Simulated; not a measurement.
MgZnO₂ (R-3m) from a database structure at its r2SCAN geometry, run at 3 levels of theory. Spin-unpolarised throughout; all numbers are computed.

The r2SCAN input:
```yaml
crystal:
  lattice:
    - [1.5003449872, 0.8662245822, 4.8749660069]
    - [-1.5003449872, 0.8662245822, 4.8749660069]
    - [0.0, -1.7324491645, 4.8749660068]
  atoms:
    - { symbol: Mg, position: [0.0, 0.0, 0.0] }
    - { symbol: Zn, position: [0.5, 0.5, 0.5] }
    - { symbol: O, position: [0.2522541, 0.2522541, 0.2522541] }
    - { symbol: O, position: [0.7477459, 0.7477459, 0.7477459] }
kpoints:
  mp_grid: { grid: [10, 10, 10] }
  band_path:
    path:
      - [0.0, 0.0, 0.0]
      - [0.5, 0.5, 0.5]
      - [0.8122845709, 0.1877154291, 0.5]
      - [0.5, -0.1877154291, 0.1877154291]
      - [0.5, 0.0, 0.0]
      - [0.3438577145, -0.3438577145, 0.0]
      - [0.6561422855, 0.0, 0.3438577145]
      - [0.5, 0.0, 0.5]
    npoints: 1
hamiltonian:
  xc: r2scan
scf:
  occupations: { method: fixed }
  n_extra_bands: 5
output:
  forces: true
  stress: true
  eigenvalues: true
```

Main results, then, where recorded, the levels near the gap in eV from the Fermi energy (columns number the bands from 0), one row a point of the path (Γ, T, H₂, H₀, L, S₀, S₂, F):
```
Crystal: 4 atoms, lattice volume = 38.014 Å³
Symmetry: 12 space group operations
Space group: R-3m (ITA 166)
```
```
Basis set: ecut = 500 eV, 1007 PW (Γ), FFT grids on a1−a3, a2−a3, a3
k-points: 116 of 1000
SCF 1 converged in 7 iterations: F = -6393.059978 eV  dr2 = 5.86e-8
Free energy (F): -6393.059978 eV
Fermi energy:    8.840379 eV
--- Forces (eV/Å), atoms counted from 1 ---
  atom   1  Mg      0.00000      0.00000      0.00000
  atom   2  Zn      0.00000      0.00000      0.00000
  atom   3  O       0.00000      0.00000    -0.00003
  atom   4  O       0.00000      0.00000      0.00003
--- Stress (GPa, compression-positive) ---
        0.011807       0.000000       0.000000
        0.000000       0.011807       0.000000
        0.000000       0.000000       0.015202
  P = ⅓ Tr σ = 0.0129 GPa (0.129 kbar)
```
```tsv
band_14	band_15	band_16	band_17	band_18	band_19
-0.732	-0.337	-0.337	3.382	7.415	12.472
-1.134	0.000	0.000	5.648	6.729	13.145
-2.617	-0.949	-0.742	8.502	10.176	10.295
-2.617	-0.949	-0.742	8.502	10.176	10.295
-1.814	-1.188	-0.630	8.059	9.042	11.674
-2.468	-0.941	-0.774	8.580	10.188	10.360
-2.468	-0.941	-0.774	8.580	10.188	10.360
-2.140	-0.253	-0.154	7.242	7.384	10.950
```

The r2SCAN gap is indirect, 3.38 eV (T to Γ), below the direct gap of 3.72 eV at Γ.

PBE0. Against the first input these blocks differ (the band path and keys that only write files left aside):
```yaml
kpoints:
  mp_grid: { grid: [6, 6, 6] }
hamiltonian:
  xc: pbe0
```

```
Basis set: ecut = 420 eV, 707 PW (Γ), FFT grids on a1−a3, a2−a3, a3
k-points: 32 of 216
SCF 1 stopped early in 2 iterations: F = -6380.666645 eV  dr2 = 4.05e-4
SCF 2 stopped early in 7 iterations: F = -6381.214609 eV  dr2 = 1.59e-6
hybrid outer 1: dexx = +2.070e-2 eV, tail = 1.01e-4 eV
SCF 3 converged in 5 iterations: F = -6381.213943 eV  dr2 = 2.77e-9
hybrid outer 2: dexx = +1.100e-6 eV, tail = 4.31e-8 eV, Δε = 5.83e-3 eV, ΔF = 6.12e-3 eV/Å
Free energy (F): -6381.213943 eV
Fermi energy:    7.529267 eV
--- Forces (eV/Å), atoms counted from 1 ---
  atom   1  Mg      0.00000      0.00000      0.00000
  atom   2  Zn      0.00000      0.00000      0.00000
  atom   3  O       0.00000      0.00000    -0.00323
  atom   4  O       0.00000      0.00000      0.00323
--- Stress (GPa, compression-positive) ---
        0.138280       0.000000       0.000000
        0.000000       0.138280       0.000000
        0.000000       0.000000       0.316833
  P = ⅓ Tr σ = 0.1978 GPa (1.978 kbar)
```
```tsv
band_14	band_15	band_16	band_17	band_18	band_19
-0.595	-0.378	-0.378	5.193	9.190	14.575
-1.034	0.000	0.000	7.636	8.517	15.025
-2.868	-1.078	-0.867	10.673	12.036	12.238
-2.868	-1.078	-0.867	10.673	12.036	12.238
-1.770	-1.435	-0.738	10.205	10.920	13.543
-2.670	-1.082	-0.897	10.764	12.091	12.257
-2.670	-1.082	-0.897	10.764	12.091	12.257
-2.124	-0.303	-0.212	9.160	9.283	12.669
```

With PBE0 the valence top lies at T and the conduction bottom at Γ, 5.19 eV higher; the smallest vertical gap, at Γ, is 5.57 eV. The mean stress, +0.2 GPa, is small, and the program warns that its thresholds are loose for a hybrid's stress.

Hartree-Fock. Against the first input these blocks differ (the band path and keys that only write files left aside):
```yaml
kpoints:
  mp_grid: { grid: [6, 6, 6] }
hamiltonian:
  xc: hf
```

```
Basis set: ecut = 420 eV, 707 PW (Γ), FFT grids on a1−a3, a2−a3, a3
k-points: 32 of 216
SCF 1 stopped early in 3 iterations: F = -6313.508658 eV  dr2 = 2.88e-4
SCF 2 stopped early in 7 iterations: F = -6317.313213 eV  dr2 = 2.44e-5
hybrid outer 1: dexx = +9.768e-1 eV, tail = 2.03e-2 eV
SCF 3 stopped early in 4 iterations: F = -6317.278514 eV  dr2 = 8.74e-7
hybrid outer 2: dexx = +1.284e-3 eV, tail = 1.05e-4 eV, Δε = 6.04e-2 eV, ΔF = 9.91e-2 eV/Å
SCF 4 converged in 7 iterations: F = -6317.278401 eV  dr2 = 1.25e-10
hybrid outer 3: dexx = +6.456e-6 eV, tail = 3.61e-7 eV, Δε = 4.30e-3 eV, ΔF = 5.77e-3 eV/Å
SCF 5 converged in 3 iterations: F = -6317.278401 eV  dr2 = 3.33e-10
hybrid outer 4: dexx = +1.488e-8 eV, tail = 3.11e-9 eV, Δε = 2.73e-4 eV, ΔF = 7.88e-4 eV/Å
Free energy (F): -6317.278401 eV
Fermi energy:    3.641518 eV
--- Forces (eV/Å), atoms counted from 1 ---
  atom   1  Mg      0.00000      0.00000      0.00000
  atom   2  Zn      0.00000      0.00000      0.00000
  atom   3  O       0.00000      0.00000    -0.01141
  atom   4  O       0.00000      0.00000      0.01141
--- Stress (GPa, compression-positive) ---
       -0.117452       0.000000       0.000000
        0.000000      -0.117452       0.000000
        0.000000       0.000000       1.183537
  P = ⅓ Tr σ = 0.3162 GPa (3.162 kbar)
```
```tsv
band_14	band_15	band_16	band_17	band_18	band_19
-0.444	-0.444	-0.413	13.758	17.714	24.456
-0.944	0.000	0.000	16.309	17.146	24.100
-3.240	-1.280	-1.082	20.015	20.793	21.260
-3.240	-1.280	-1.082	20.015	20.793	21.260
-1.827	-1.791	-0.949	19.486	19.644	22.441
-2.991	-1.290	-1.112	20.147	20.957	21.165
-2.991	-1.290	-1.112	20.147	20.957	21.165
-2.211	-0.414	-0.328	17.681	18.436	20.919
```

With Hartree-Fock the valence top lies at T and the conduction bottom at Γ, 13.76 eV higher; the smallest vertical gap, at Γ, is 14.17 eV. With the atoms held, the mean pressure is +0.3 GPa (compression positive). The stress of a hybrid is loosely converged here.

Small level splittings and stresses of the hybrids carry the error of their coarser meshes.

Totals of different functionals can't be compared.

Run times: 6 timed runs behind this (inputs of 4 atoms) took 3.1 to 79 s of wall time each (median 12 s), on 2 threads of AMD EPYC 9R45 (Zen 5) or Arm Neoverse V2. Of these: PBE relaxation, 3.1 s; PBE band structure, 3.4 s; r2SCAN single point, 6 s; r2SCAN relaxation, 19 s; PBE0 single point, 70 s. Launch command: `dft run input.yaml --threads 2 --pin off --max-ram 2211MiB --backend cpu --events-out ev --progress --plain --runs-dir out`. The times give a sense of scale, and aren't a controlled comparison. The hosts were shared, and the program was a development build.
